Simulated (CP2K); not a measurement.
**InTe in CP2K: the effect of functional**

Crystal: InTe.

```
Te In
1.0
     4.35578    0.00000    0.00000
     2.17789    3.77221    0.00000
     2.17789    1.25740    3.55648
Te In
1 1
Direct
  0.50000 0.50000 0.50000
  0.00000 0.00000 0.00000
```

Alike in all runs:

- Program: CP2K 2026.2
- Task: atomic charges
- Potentials or basis: POTENTIAL_UZH Te GTH-PBE-q6, In GTH-PBE-q13; TZVP-MOLOPT-PBE-GTH basis
- Density cutoff: 9184 eV
- k mesh: 8 × 8 × 8
- Occupations: fermi-dirac, width 0.05 eV
- Spin: no spin polarisation

```tsv
functional	pressure (GPa)
LDA	0.3
PBEsol	1.1
BLYP	?
PW91	3.5
RPBE	4.6
MS2	2.2
```

Task: What does the run with functional BLYP give?

Result: Pressure 7.4 GPa.

Caveats: the potentials were made for another functional, which shifts forces and pressure; the basis of atomic orbitals isn't converged, which shifts pressures, moduli and gaps.

Runs at the PBE level aren't shown here.

Cost: 6 timed runs behind this (inputs of 2 atoms) needed 37 to 98 s of wall time each (median 43 s), on one thread of Arm Neoverse V2. Launch command: `OMP_NUM_THREADS=1 cp2k.psmp -i inte_charges.inp -o inte_charges.out`. The hosts were shared with other jobs.
